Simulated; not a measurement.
Runs of the program on CdO (Monteponite). It takes space group Fm-3m (No. 225, cubic). Conventional cell: a = 4.699 Å, b = 4.699 Å, c = 4.699 Å, α = 90.00°, β = 90.00°, γ = 90.00°. Cd (site symmetry m-3m) has 6 O at 2.35 Å as nearest neighbours. O (site symmetry m-3m) has 6 Cd at 2.35 Å as nearest neighbours.

| task | level | potentials or basis | spin | cell | k mesh | cutoff (eV) | smearing | moments locked | basis error allowed | pressure (GPa) | moment (μB) | relaxed volume (Å³/atom) |
| --- | --- | --- | --- | --- | --- | --- | --- | --- | --- | --- | --- | --- |
| single point | SVWN5 | all-electron PAW datasets made for the crystal | off | as given | 10 × 10 × 10 | 340 | gaussian 0.15 eV | - | - | -6.2 | - | - |
| relaxation of the atoms | r2SCAN+D4 | all-electron LAPW, inner shells corrected to Dirac's equation | collinear, ferromagnetic start | atoms relaxed from: atoms moved at random, drawn with an rms of 0.02 Å | 8 × 8 × 8 | - | gaussian 0.15 eV | - | 0.001 eV/atom | -0.7 | 0.00 | - |
| band structure | BLYP | all-electron LAPW, point nuclei | collinear, ferromagnetic start, moments held on the sites | as given | 10 × 10 × 10 | 282 | cold 0.01 eV | each atom's moment, at its start value | 0.002 eV/atom | - | 0.12 | - |
| relaxation of cell and atoms | LDA | all-electron LAPW, scalar-relativistic | collinear, ferromagnetic start | relaxed | 10 × 10 × 10 | - | gaussian 0.1 eV | - | 0.001 eV/atom | 0.0 | 0.00 | 12.44 |
| relaxation of cell and atoms | PBE | all-electron LAPW, scalar-relativistic | non-collinear, random start | relaxed from: volume scaled by 1.25 | 8 × 8 × 8 | - | cold 0.025 eV | - | 0.002 eV/atom | 0.0 | 0.00 | (a) |

Q: Fill in the values left out.

A: (a) 13.55.

Caveats: the starting moments weren't kept (some runs); the SCF stop doesn't bound the stress (some runs); each atom's moment is held at its typed value, so this isn't a free magnetic state (some runs); the program listed the state as in doubt (some runs).

The runs don't all hold the same shells in valence.

Wall times with 2 atoms in the input: SVWN5 single point, 6.8 s; BLYP band structure, 55 s; LDA cell relaxation, 63 s; PBE cell relaxation, 2.3 min; r2SCAN+D4 relaxation, 9.9 min. They ran on one thread of Arm Neoverse V1. Launch command: `dft run input.yaml --threads 1 --pin off --max-ram 2560MiB --backend cpu --events-out ev --progress --plain --runs-dir out`. Each time covers all that its run computed. The hosts were shared, so the times are rough. The program was a development build.
